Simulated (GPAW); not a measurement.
# MgB2 (P6/mmm) in GPAW: notebook, part 2 of 2

GPAW 26.7.0.

## Step 4: Relaxation of cell and atoms, PBEsol+D4

run.py reads:

```python
from ase import Atoms
from ase.calculators.mixing import SumCalculator
from ase.filters import FrechetCellFilter
from ase.io import write
from ase.optimize import BFGS
from dftd4.ase import DFTD4
from gpaw import GPAW, PW, setup_paths

setup_paths.insert(0, '.')

atoms = Atoms(['Mg', 'B', 'B'],
              cell=[[3.085, 0.0, 0.0],
                    [-1.5425, 2.6716883707, 0.0],
                    [0.0, 0.0, 3.523]],
              scaled_positions=[[0.0, 0.0, 0.0],
                                [0.6666666667, 0.3333333333, 0.5],
                                [0.3333333333, 0.6666666667, 0.5]],
              pbc=True)

calc = GPAW(mode=PW(800),
            xc='PBEsol',
            kpts={'size': (7, 7, 6), 'gamma': True},
            occupations={'name': 'fermi-dirac', 'width': 0.05},
            nbands=17,
            convergence={'density': 1e-05, 'forces': 0.0001},
            maxiter=150,
            txt='gpaw.txt')
atoms.calc = SumCalculator([calc, DFTD4(method='pbesol')])
opt = BFGS(FrechetCellFilter(atoms), trajectory='relax.traj', logfile='-')
done = opt.run(fmax=0.02, steps=60)
calc.write('gs.gpw')
write('result.traj', atoms)
print('Converged:', done)
print('Cell:', atoms.cell.cellpar().round(4))
print('Volume:', round(atoms.get_volume(), 4))
print(atoms.get_scaled_positions().round(5))
```

Potentials or basis: PAW data sets generated in the run's folder for this functional, pw.

On the command line:

```bash
> gpaw-setup -f PBEsol B Mg
> OMP_NUM_THREADS=1 python run.py
```

gpaw.txt:

```text
__  _  _
 | _ |_)|_||  |
 |__||  | ||/\| - 26.7.0

Input parameters:
  mode=PW(ecut=800.0),
  convergence={'density': 1e-05, 'forces': 0.0001},
  kpts=MonkhorstPack(size=(7, 7, 6), gamma=True),
  maxiter=150,
  nbands=17,
  occupations=Occupations(name='fermi-dirac', width=0.05),
  xc=XC(name='PBEsol')

Diagonalizing LCAO Hamiltonian
Converting LCAO to pw mode

         B  B

       Mg

Atoms  # Å, Bohr magnetons
|   | symbol |         x |        y |        z |    initial magnetic moments |
|---|--------|-----------|----------|----------|-----------------------------|
| 0 |     Mg |  0.000000 | 0.000000 | 0.000000 | ( 0.0000,  0.0000,  0.0000) |
| 1 |      B |  1.542500 | 0.890563 | 1.761500 | ( 0.0000,  0.0000,  0.0000) |
| 2 |      B | -0.000000 | 1.781126 | 1.761500 | ( 0.0000,  0.0000,  0.0000) |

Unit cell  # Å
| periodic |         x |        y |        z |  lengths |     angles |
|----------|-----------|----------|----------|----------|------------|
|      yes |  3.085000 | 0.000000 | 0.000000 | 3.085000 |  90.000000 |
|      yes | -1.542500 | 2.671688 | 0.000000 | 3.085000 |  90.000000 |
|      yes |  0.000000 | 0.000000 | 3.523000 | 3.523000 | 120.000000 |

Number of symmetries: 24
Symmetry operations  # r_c * U_cc + t_c -> r_c
|    | kind |            matrix            |
|----|------|------------------------------|
|  0 |  σ   |  1, 1, 0,  0,-1, 0,  0, 0, 1 |
|  1 |  C2  |  1, 1, 0,  0,-1, 0,  0, 0,-1 |
|  2 |  C6  |  1, 1, 0, -1, 0, 0,  0, 0, 1 |
|  3 |  S6  |  1, 1, 0, -1, 0, 0,  0, 0,-1 |
|  4 |  E   |  1, 0, 0,  0, 1, 0,  0, 0, 1 |
|  5 |  σ   |  1, 0, 0,  0, 1, 0,  0, 0,-1 |
|  6 |  σ   |  1, 0, 0, -1,-1, 0,  0, 0, 1 |
|  7 |  C2  |  1, 0, 0, -1,-1, 0,  0, 0,-1 |
|  8 |  σ   |  0, 1, 0,  1, 0, 0,  0, 0, 1 |
|  9 |  C2  |  0, 1, 0,  1, 0, 0,  0, 0,-1 |
| 10 |  C3  |  0, 1, 0, -1,-1, 0,  0, 0, 1 |
| 11 |  S3  |  0, 1, 0, -1,-1, 0,  0, 0,-1 |
| 12 |  C6  |  0,-1, 0,  1, 1, 0,  0, 0, 1 |
| 13 |  S6  |  0,-1, 0,  1, 1, 0,  0, 0,-1 |
| 14 |  σ   |  0,-1, 0, -1, 0, 0,  0, 0, 1 |
| 15 |  C2  |  0,-1, 0, -1, 0, 0,  0, 0,-1 |
| 16 |  σ   | -1, 0, 0,  1, 1, 0,  0, 0, 1 |
[... 192 lines left out ...]
No gap
No difference between direct/indirect transitions

Stress tensor  # eV/Ang^3
|         x |        y |        z |
|-----------|----------|----------|
|  0.025196 | 0.000000 | 0.000000 |
| -0.000000 | 0.025196 | 0.000000 |
|  0.000000 | 0.000000 | 0.010770 |

Forces  # eV/Ang
|        x |       y |       z |
|----------|---------|---------|
|  0.00000 | 0.00000 | 0.00000 |  # Mg   0
| -0.00000 | 0.00000 | 0.00000 |  # B    1
| -0.00000 | 0.00000 | 0.00000 |  # B    2

Diagonalizing LCAO Hamiltonian
Converting LCAO to pw mode

         B  B

       Mg

Atoms  # Å, Bohr magnetons
|   | symbol |         x |        y |        z |    initial magnetic moments |
|---|--------|-----------|----------|----------|-----------------------------|
| 0 |     Mg | -0.000000 | 0.000000 | 0.000000 | ( 0.0000,  0.0000,  0.0000) |
[... 21 lines left out ...]
| 7 |  i   | -1, 0, 0,  0,-1, 0,  0, 0,-1 |
[... 185 lines left out ...]
No gap
No difference between direct/indirect transitions

Stress tensor  # eV/Ang^3
|        x |        y |        z |
|----------|----------|----------|
| 0.019906 | 0.000000 | 0.000000 |
| 0.000000 | 0.019906 | 0.000000 |
| 0.000000 | 0.000000 | 0.007959 |

Forces  # eV/Ang
|        x |        y |       z |
|----------|----------|---------|
|  0.00000 |  0.00000 | 0.00000 |  # Mg   0
|  0.00000 | -0.00000 | 0.00000 |  # B    1
| -0.00000 |  0.00000 | 0.00000 |  # B    2
[... 5 lines left out ...]
       Mg

Atoms  # Å, Bohr magnetons
|   | symbol |         x |         y |         z |    initial magnetic moments |
|---|--------|-----------|-----------|-----------|-----------------------------|
| 0 |     Mg |  0.000000 | -0.000000 | -0.000000 | ( 0.0000,  0.0000,  0.0000) |
| 1 |      B |  1.522277 |  0.878887 |  1.744806 | ( 0.0000,  0.0000,  0.0000) |
| 2 |      B | -0.000000 |  1.757774 |  1.744806 | ( 0.0000,  0.0000,  0.0000) |

Unit cell  # Å
| periodic |         x |         y |         z |  lengths |     angles |
|----------|-----------|-----------|-----------|----------|------------|
|      yes |  3.044553 |  0.000001 | -0.000000 | 3.044553 |  90.000000 |
|      yes | -1.522276 |  2.636661 |  0.000000 | 3.044553 |  90.000000 |
|      yes | -0.000000 | -0.000000 |  3.489612 | 3.489612 | 119.999964 |

Number of symmetries: 8
Symmetry operations  # r_c * U_cc + t_c -> r_c
|   | kind |            matrix            |
|---|------|------------------------------|
| 0 |  E   |  1, 0, 0,  0, 1, 0,  0, 0, 1 |
| 1 |  σ   |  1, 0, 0,  0, 1, 0,  0, 0,-1 |
| 2 |  σ   |  0, 1, 0,  1, 0, 0,  0, 0, 1 |
| 3 |  C2  |  0, 1, 0,  1, 0, 0,  0, 0,-1 |
| 4 |  σ   |  0,-1, 0, -1, 0, 0,  0, 0, 1 |
| 5 |  C2  |  0,-1, 0, -1, 0, 0,  0, 0,-1 |
| 6 |  C2  | -1, 0, 0,  0,-1, 0,  0, 0, 1 |
| 7 |  i   | -1, 0, 0,  0,-1, 0,  0, 0,-1 |
[... 204 lines left out ...]
       Mg

Atoms  # Å, Bohr magnetons
|   | symbol |        x |         y |         z |    initial magnetic moments |
|---|--------|----------|-----------|-----------|-----------------------------|
| 0 |     Mg | 0.000000 | -0.000000 | -0.000000 | ( 0.0000,  0.0000,  0.0000) |
| 1 |      B | 1.522881 |  0.879236 |  1.744758 | ( 0.0000,  0.0000,  0.0000) |
| 2 |      B | 0.000000 |  1.758471 |  1.744758 | ( 0.0000,  0.0000,  0.0000) |

Unit cell  # Å
| periodic |         x |         y |         z |  lengths |     angles |
|----------|-----------|-----------|-----------|----------|------------|
|      yes |  3.045760 |  0.000001 | -0.000000 | 3.045760 |  90.000000 |
|      yes | -1.522879 |  2.637706 |  0.000000 | 3.045760 |  90.000000 |
|      yes | -0.000000 | -0.000000 |  3.489517 | 3.489517 | 119.999963 |

Number of symmetries: 8
Symmetry operations  # r_c * U_cc + t_c -> r_c
|   | kind |            matrix            |
|---|------|------------------------------|
| 0 |  E   |  1, 0, 0,  0, 1, 0,  0, 0, 1 |
| 1 |  σ   |  1, 0, 0,  0, 1, 0,  0, 0,-1 |
| 2 |  σ   |  0, 1, 0,  1, 0, 0,  0, 0, 1 |
| 3 |  C2  |  0, 1, 0,  1, 0, 0,  0, 0,-1 |
| 4 |  σ   |  0,-1, 0, -1, 0, 0,  0, 0, 1 |
| 5 |  C2  |  0,-1, 0, -1, 0, 0,  0, 0,-1 |
| 6 |  C2  | -1, 0, 0,  0,-1, 0,  0, 0, 1 |
| 7 |  i   | -1, 0, 0,  0,-1, 0,  0, 0,-1 |
[... 202 lines left out ...]
       Mg

Atoms  # Å, Bohr magnetons
|   | symbol |        x |        y |         z |    initial magnetic moments |
|---|--------|----------|----------|-----------|-----------------------------|
| 0 |     Mg | 0.000000 | 0.000000 | -0.000000 | ( 0.0000,  0.0000,  0.0000) |
| 1 |      B | 1.523938 | 0.879846 |  1.743533 | ( 0.0000,  0.0000,  0.0000) |
| 2 |      B | 0.000000 | 1.759692 |  1.743533 | ( 0.0000,  0.0000,  0.0000) |

Unit cell  # Å
| periodic |         x |         y |        z |  lengths |     angles |
|----------|-----------|-----------|----------|----------|------------|
|      yes |  3.047874 |  0.000001 | 0.000000 | 3.047874 |  90.000000 |
|      yes | -1.523936 |  2.639537 | 0.000000 | 3.047874 |  90.000000 |
|      yes | -0.000000 | -0.000000 | 3.487067 | 3.487067 | 119.999955 |
[... 216 lines left out ...]
       Mg

Atoms  # Å, Bohr magnetons
|   | symbol |        x |        y |         z |    initial magnetic moments |
|---|--------|----------|----------|-----------|-----------------------------|
| 0 |     Mg | 0.000000 | 0.000000 | -0.000000 | ( 0.0000,  0.0000,  0.0000) |
| 1 |      B | 1.524638 | 0.880250 |  1.741120 | ( 0.0000,  0.0000,  0.0000) |
| 2 |      B | 0.000000 | 1.760501 |  1.741120 | ( 0.0000,  0.0000,  0.0000) |

Unit cell  # Å
| periodic |         x |         y |        z |  lengths |     angles |
|----------|-----------|-----------|----------|----------|------------|
|      yes |  3.049274 |  0.000002 | 0.000000 | 3.049274 |  90.000000 |
|      yes | -1.524636 |  2.640750 | 0.000000 | 3.049274 |  90.000000 |
|      yes | -0.000000 | -0.000000 | 3.482239 | 3.482239 | 119.999944 |
[... 216 lines left out ...]
       Mg

Atoms  # Å, Bohr magnetons
|   | symbol |        x |         y |         z |    initial magnetic moments |
|---|--------|----------|-----------|-----------|-----------------------------|
| 0 |     Mg | 0.000000 | -0.000000 | -0.000000 | ( 0.0000,  0.0000,  0.0000) |
| 1 |      B | 1.524617 |  0.880239 |  1.739095 | ( 0.0000,  0.0000,  0.0000) |
| 2 |      B | 0.000000 |  1.760477 |  1.739095 | ( 0.0000,  0.0000,  0.0000) |

Unit cell  # Å
| periodic |         x |         y |        z |  lengths |     angles |
|----------|-----------|-----------|----------|----------|------------|
|      yes |  3.049232 |  0.000002 | 0.000000 | 3.049232 |  90.000000 |
|      yes | -1.524615 |  2.640713 | 0.000000 | 3.049232 |  90.000000 |
|      yes | -0.000000 | -0.000000 | 3.478191 | 3.478191 | 119.999935 |
[... 205 lines left out ...]
Forces  # eV/Ang
|        x |        y |       z |
|----------|----------|---------|
|  0.00000 | -0.00000 | 0.00000 |  # Mg   0
| -0.00000 |  0.00000 | 0.00000 |  # B    1
|  0.00000 | -0.00000 | 0.00000 |  # B    2

# Writing to gs.gpw (mode='')
```

Run time: 4.8 min. Hardware: 1 thread of Intel Xeon at 2.50GHz (Skylake/Cascade Lake), shared host; peak memory 0.32 GiB.

Results:

* Free energy: -16.8207 eV
* Relaxed volume: 9.34 Å³/atom
* Relaxed cell: a = 3.049 Å, b = 3.049 Å, c = 3.478 Å, α = 90.00°, β = 90.00°, γ = 120.00°
* Space group after relaxing (to 0.05 Å): P6/mmm (No. 191)
* Energy gained by relaxing: 5.8 meV/atom
* Ionic steps: 7
* Pressure after relaxing: -0.1 GPa
* Band gap on the k mesh: none (metal or under the smearing width)
* Dispersion energy per atom: -0.129 eV

The path:
| step | energy change (eV) | largest force (eV/Å) | pressure (GPa) | volume (Å³) |
| --- | --- | --- | --- | --- |
| 1 | 0.0000 | 0.0000 | -5.50 | 29.04 |
| 2 | -0.0044 | 0.0000 | -4.80 | 28.90 |
| 3 | -0.0170 | 0.0000 | 0.06 | 28.01 |
| 4 | -0.0171 | 0.0000 | -0.08 | 28.03 |
| 5 | -0.0172 | 0.0000 | -0.25 | 28.05 |
| 6 | -0.0173 | 0.0000 | -0.25 | 28.04 |
| 7 | -0.0173 | 0.0000 | -0.11 | 28.01 |

Final structure:
```cif
data_structure
_symmetry_space_group_name_H-M 'P 1'
_symmetry_Int_Tables_number 1
_cell_length_a 3.0492
_cell_length_b 3.0492
_cell_length_c 3.4782
_cell_angle_alpha 90.000
_cell_angle_beta 90.000
_cell_angle_gamma 120.000
_cell_volume 28.01
loop_
_atom_site_label
_atom_site_type_symbol
_atom_site_fract_x
_atom_site_fract_y
_atom_site_fract_z
_atom_site_occupancy
Mg1 Mg 0.00000 0.00000 0.00000 1
B1 B 0.66667 0.33333 0.50000 1
B2 B 0.33333 0.66667 0.50000 1
```

Caveat: the real-space grid changes only in steps as the cell moves; pairwise dispersion overbinds metals, which lowers pressure and volume.

## Step 5: Overview

```tsv
level	gap on the mesh (eV)	pressure (GPa)	relaxed volume (Å³/atom)
PBEsol+D3(BJ)	none	-0.2	9.23
PBEsol+D3(BJ)+ATM	none	-0.1	9.28
PBEsol+D4	none	-0.1	9.34
```

Alike in all rows: task relaxation of cell and atoms; potentials or basis PAW data sets generated in the run's folder for this functional, pw; no spin polarisation; cell relaxed; k mesh 7 × 7 × 6; cutoff (eV) 800; smearing fermi-dirac 0.05 eV.

Caveats: the real-space grid changes only in steps as the cell moves; pairwise dispersion overbinds metals, which lowers pressure and volume.

Total energies depend on the potentials used, so only differences within one code and one set of settings carry meaning.
